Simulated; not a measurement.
input.yaml

```yaml
crystal:
  lattice:
    - [5.9173624882, 0.0, 0.0]
    - [-2.9586812441, 5.1724444238, 0.0]
    - [0.0, 0.0, 31.7708374714]
  atoms:
    - { symbol: Cl, position: [0.3417797927, 0.3409483192, 0.4545901373] }
    - { symbol: Cl, position: [0.0008314734, 0.6590516808, 0.4545901373] }
    - { symbol: Cl, position: [0.6605621014, 0.0, 0.458192624] }
    - { symbol: Ti, position: [0.3257976951, 0.6469384913, 0.5], spin: 0.81 }
    - { symbol: Ti, position: [0.6788592038, 0.3530615087, 0.5], spin: 0.81 }
    - { symbol: Cl, position: [0.3440947976, 0.0, 0.541807376] }
    - { symbol: Cl, position: [0.0038254255, 0.3409483192, 0.5454098627] }
    - { symbol: Cl, position: [0.6628771063, 0.6590516808, 0.5454098627] }
  periodic: [true, true, false]
basis:
  ecutwfc: 420
kpoints:
  mp_grid: { grid: [4, 4, 1] }
hamiltonian:
  xc: pbe
  dispersion: d3bj
scf:
  occupations: { method: gaussian, width: 0.1 }
  lower_state_search: "off"
output:
  forces: true
  stress: true
  eigenvalues: true
  populations: true
magnetization:
  spin_polarized: true
```

Run as
```bash
dft run input.yaml --threads 4 --pin off --max-ram 10240MiB --backend cpu --events-out ev --progress --plain --runs-dir out
```

Method: DFT PBE+D3(BJ), scalar-relativistic, plane waves, PAW.

From the run's log, abridged (iterations and final results):

```
SCF iter   1: F=—  HF=-11491.340662 eV  |F-HF|=—  |Δ(HF+E_count)|=         —  Δρ=1.01e-2 (↑1.01e-2 ↓8.05e-3) dr2=3.52e0  dr2_m=9.90e-2  M=1.863 μB ∫|m|=1.918 μB  β_m=1.00  ethr=3.10e-3  ⟨swp⟩=10.2  Hψ=3063  notcnv=0
spin=Collinear: LDOS preconditioning applied to the charge; magnetization (m = ρ↑ − ρ↓) channel mixes plain (no charge-response kernel on spin).
SCF iter   2: F=—  HF=-11490.872446 eV  |F-HF|=—  |Δ(HF+E_count)|=   4.68e-1  Δρ=5.89e-3 (↑5.30e-3 ↓5.89e-3) dr2=1.46e0  dr2_m=9.71e-3  M=2.000 μB ∫|m|=2.112 μB  β_m=1.00  ethr=3.10e-3  ⟨swp⟩=2.5  Hψ=1133  notcnv=0  defer=36
SCF iter   3: F=—  HF=-11490.632182 eV  |F-HF|=—  |Δ(HF+E_count)|=   2.40e-1  Δρ=2.91e-3 (↑2.55e-3 ↓2.91e-3) dr2=3.47e-1  dr2_m=1.27e-3  M=2.000 μB ∫|m|=2.155 μB  β_m=1.00  ethr=2.22e-3  ⟨swp⟩=4.0  Hψ=1187  notcnv=0  defer=36
SCF iter   4: F=—  HF=-11490.613855 eV  |F-HF|=—  |Δ(HF+E_count)|=   1.83e-2  Δρ=1.01e-3 (↑9.86e-4 ↓1.01e-3) dr2=1.87e-2  dr2_m=7.80e-4  M=2.000 μB ∫|m|=2.177 μB  β_m=1.00  ethr=5.26e-4  ⟨swp⟩=3.1  Hψ=1150  notcnv=0  defer=35
SCF iter   5: F=—  HF=-11490.624847 eV  |F-HF|=—  |Δ(HF+E_count)|=   1.10e-2  Δρ=4.22e-4 (↑4.22e-4 ↓4.12e-4) dr2=4.76e-3  dr2_m=7.61e-5  M=2.000 μB ∫|m|=2.181 μB  β_m=1.00  ethr=2.83e-5  ⟨swp⟩=3.2  Hψ=1220  notcnv=0  defer=35
SCF iter   6: F=—  HF=-11490.630744 eV  |F-HF|=—  |Δ(HF+E_count)|=   5.90e-3  Δρ=2.00e-4 (↑2.00e-4 ↓1.79e-4) dr2=4.30e-4  dr2_m=4.11e-5  M=2.000 μB ∫|m|=2.183 μB  β_m=1.00  ethr=7.21e-6  ⟨swp⟩=2.6  Hψ=974  notcnv=0  defer=35
SCF iter   7: F=—  HF=-11490.634192 eV  |F-HF|=—  |Δ(HF+E_count)|=   3.45e-3  Δρ=1.03e-4 (↑1.03e-4 ↓5.61e-5) dr2=1.92e-4  dr2_m=1.20e-5  M=2.000 μB ∫|m|=2.183 μB  β_m=0.30  ethr=6.52e-7  ⟨swp⟩=2.6  Hψ=1100  notcnv=0  defer=35
SCF iter   8: F=—  HF=-11490.635600 eV  |F-HF|=—  |Δ(HF+E_count)|=   1.41e-3  Δρ=6.05e-5 (↑6.05e-5 ↓2.42e-5) dr2=1.34e-5  dr2_m=1.27e-5  M=2.000 μB ∫|m|=2.183 μB  β_m=1.00  ethr=2.90e-7  ⟨swp⟩=3.1  Hψ=1203  notcnv=0  defer=35
SCF iter   9: F=—  HF=-11490.636509 eV  |F-HF|=—  |Δ(HF+E_count)|=   9.09e-4  Δρ=4.18e-5 (↑4.18e-5 ↓8.08e-6) dr2=6.16e-6  dr2_m=3.74e-6  M=2.000 μB ∫|m|=2.182 μB  β_m=0.30  ethr=2.03e-8  ⟨swp⟩=2.6  Hψ=1164  notcnv=0  defer=35
Mixer restart at iter 9: flushing history
spin-set hold released at iteration 9 (settled: charge residual and site-moment steps within their bounds): the magnetisation degrees of freedom join the quasi-Newton model from the next iteration; the mixer history was flushed
SCF iter  10: F=—  HF=-11490.636905 eV  |F-HF|=—  |Δ(HF+E_count)|=   3.96e-4  Δρ=4.58e-5 (↑4.58e-5 ↓7.48e-6) dr2=6.28e-6  dr2_m=5.07e-6  M=2.000 μB ∫|m|=2.182 μB  β_m=0.65  ethr=9.33e-9  ⟨swp⟩=2.6  Hψ=1075  notcnv=0  defer=35
SCF iter  11: F=—  HF=-11490.637331 eV  |F-HF|=—  |Δ(HF+E_count)|=   4.27e-4  Δρ=2.47e-5 (↑2.47e-5 ↓8.93e-6) dr2=1.22e-6  dr2_m=2.24e-6  M=2.000 μB ∫|m|=2.181 μB  β_m=0.82  ethr=9.33e-9  ⟨swp⟩=3.3  Hψ=1189  notcnv=0  defer=35
SCF iter  12: F=—  HF=-11490.637322 eV  |F-HF|=—  |Δ(HF+E_count)|=   9.68e-6  Δρ=9.25e-6 (↑9.25e-6 ↓4.07e-6) dr2=1.14e-6  dr2_m=2.34e-7  M=2.000 μB ∫|m|=2.181 μB  β_m=0.76  ethr=1.85e-9  ⟨swp⟩=2.9  Hψ=1245  notcnv=0  defer=35
SCF iter  13: F=—  HF=-11490.637322 eV  |F-HF|=—  |Δ(HF+E_count)|=   1.52e-7  Δρ=3.96e-6 (↑3.96e-6 ↓1.38e-6) dr2=1.44e-7  dr2_m=4.71e-8  M=2.000 μB ∫|m|=2.181 μB  β_m=0.76  ethr=1.72e-9  ⟨swp⟩=2.5  Hψ=1023  notcnv=0  defer=35
SCF iter  14: F=-11490.637322 eV  HF=-11490.637322 eV  |F-HF|=8.35e-9  |Δ(HF+E_count)|=   7.34e-8  Δρ=9.81e-7 (↑9.81e-7 ↓5.01e-7) dr2=7.34e-9  dr2_m=3.58e-9  M=2.000 μB ∫|m|=2.181 μB  β_m=0.83  ethr=1.52e-10  ⟨swp⟩=15.1  Hψ=2897  notcnv=0
SCF iter  15: F=-11490.637322 eV  HF=-11490.637322 eV  |F-HF|=1.08e-9  |Δ(HF+E_count)|=   1.03e-8  Δρ=5.86e-7 (↑5.86e-7 ↓2.82e-7) dr2=5.26e-9  dr2_m=8.45e-10  M=2.000 μB ∫|m|=2.181 μB  ethr=1.11e-11  ⟨swp⟩=1.7  Hψ=1723  notcnv=0
SCF 1 converged in 15 iterations: F = -11490.637322 eV  dr2 = 5.26e-9
SCF converged after 15 iterations
Magnetization: 2.0000 μB (34.0000 up, 32.0000 down)
Absolute magnetization: 2.1778 μB (∫|ρ↑−ρ↓|, with the PAW one-centre terms)
Spin contamination: 0.0120 ħ² per cell (⟨S²⟩ above its minimum at these occupations)
Per-site moments (μB) at R_I (Å): [(0.00295286, 0.97494987), (0.00295286, 0.97494987), (0.00139099, 1.00838678), (0.73853597, 0.97494987), (0.73853597, 0.97494987), (0.00139099, 1.00838678), (0.00295286, 0.97494987), (0.00295286, 0.97494987)]
Free energy (F): -11490.637322 eV
Harris-Foulkes:  -11490.637322 eV  (|F-HF|=1.08e-9)
Internal energy: -11490.628788 eV  (E = F + TS)
E sigma→0 (E₀):  -11490.633055 eV
Entropy (-TS):   -0.008534 eV (-1.067 meV/atom)
Fermi energy:    -5.174131 eV
--- Per-component energies (eV) ---
  E_band       = -1333.194465
  E_kinetic    = 1509.349510
  E_local      = -87884.044792  (includes V_loc(G=0)·N_el)
  E_nonlocal   = 186.586001
  E_hartree    = 43075.472503
  E_xc         = -837.427163
  E_vxc        = -975.661404  (∫ρ·V_xc dr)
  E_paw        = -6049.599064  (= ΣΔE_a)
  E_vpaw       = -320.365862  (= ΣTr[D̂ρ^β])
  E_aug_tail   = 0.000796  (compensation charges beyond the density's cutoff)
  E_ewald      = 38510.518858
  E_disp       = -1.485437  (pairwise vdW)
  E_smearing   = -0.008534  (= −TS)
--- Forces (eV/Å), atoms counted from 1 ---
  atom   1  Cl    -0.00346613     0.01782344    -0.06510691
  atom   2  Cl    -0.00346613    -0.01782344    -0.06510691
  atom   3  Cl    -0.00462727     0.00000000    -0.02199238
  atom   4  Ti     0.00000000    -0.01163288     0.00000000
  atom   5  Ti     0.00000000     0.01163288     0.00000000
  atom   6  Cl     0.00462727     0.00000000     0.02199238
  atom   7  Cl     0.00346613     0.01782344     0.06510691
  atom   8  Cl     0.00346613    -0.01782344     0.06510691
--- 2D stress c σ (N/m, compression-positive) ---
        0.154304       0.000000       0.000000
        0.000000       0.179091       0.000000
        0.000000       0.000000       0.000000
  P = ½ c Tr σ = 0.1667 N/m
--- Band table (eV; the first three rows and the last of 14) ---
  k-point 0 ↑: bands = ["-63.6760", "-63.6665", "-39.9988", "-39.9808", "-39.9514", "-39.9426", "-39.8613", "-39.8447", "-21.8311", "-21.1928", "-20.9745", "-20.9118", "-20.7469", "-20.7395", "-11.0208", "-11.0153", "-10.5598", "-10.5509", "-10.4810", "-10.4417", "-9.9674", "-9.8365", "-9.8056", "-9.6165", "-9.5647", "-9.4741", "-9.0546", "-8.5126", "-8.2652", "-8.0573", "-7.8643", "-7.7161", "-5.3358", "-5.3148", "-4.9350", "-4.7907", "-4.7871", "-4.6887", "-3.2158", "-3.1672", "-3.1070", "-2.8204"]
  k-point 1 ↑: bands = ["-63.6755", "-63.6670", "-40.0009", "-39.9757", "-39.9490", "-39.9478", "-39.8625", "-39.8438", "-21.7023", "-21.1510", "-21.0296", "-20.9489", "-20.8561", "-20.7470", "-11.2136", "-10.9980", "-10.5972", "-10.5310", "-10.5251", "-10.0848", "-9.9903", "-9.8894", "-9.6875", "-9.6372", "-9.2435", "-9.1111", "-8.8811", "-8.6319", "-8.5789", "-8.1776", "-8.1337", "-7.9262", "-5.4381", "-5.2501", "-5.0202", "-4.7658", "-4.7364", "-4.6189", "-3.2950", "-3.2940", "-3.1270", "-2.7540"]
  k-point 2 ↑: bands = ["-63.6748", "-63.6677", "-40.0029", "-39.9669", "-39.9568", "-39.9466", "-39.8637", "-39.8430", "-21.4890", "-21.1762", "-21.0731", "-21.0219", "-20.9587", "-20.7549", "-11.3524", "-10.8474", "-10.6525", "-10.5508", "-10.2758", "-10.0087", "-9.9963", "-9.7799", "-9.6686", "-9.5867", "-9.3696", "-9.0289", "-8.7719", "-8.7517", "-8.7361", "-8.1552", "-8.1195", "-8.0568", "-5.5489", "-5.1934", "-5.1631", "-4.8793", "-4.6571", "-4.5256", "-3.3921", "-3.3787", "-2.9942", "-2.7178"]
  k-point 6 ↓: bands = ["-62.8472", "-62.8460", "-39.2852", "-39.2702", "-39.2504", "-39.2344", "-38.7998", "-38.7979", "-21.4349", "-21.1903", "-21.1147", "-21.0135", "-20.9000", "-20.7498", "-11.0369", "-10.7782", "-10.5117", "-10.4944", "-10.3243", "-10.1973", "-9.9454", "-9.6916", "-9.5912", "-9.5261", "-9.2596", "-8.9163", "-8.5900", "-8.5105", "-8.4554", "-8.2898", "-8.1330", "-8.1014", "-4.6124", "-4.5076", "-4.4490", "-4.2207", "-3.4923", "-3.4501", "-2.9504", "-2.7726", "-2.6942", "-2.4936"]
--- Löwdin populations: 8 sites ---
  site symbol q [e]    m [muB]
     0     Cl      7.2455    -0.0018
     1     Cl      7.2455    -0.0018
     2     Cl      7.3029    -0.0006
     3     Ti     11.0562     0.9827
     4     Ti     11.0562     0.9827
     5     Cl      7.3029    -0.0006
     6     Cl      7.2455    -0.0018
     7     Cl      7.2455    -0.0018
  spilling = 0.004542 (of n_electrons = 66.000000)
```

The calculation finished and met its thresholds.

The run took 25 s on 4 threads of AMD EPYC 7R43 64-Core Processor (Zen 3) (shared host), peak memory 1.8 GiB.

The k mesh is coarse.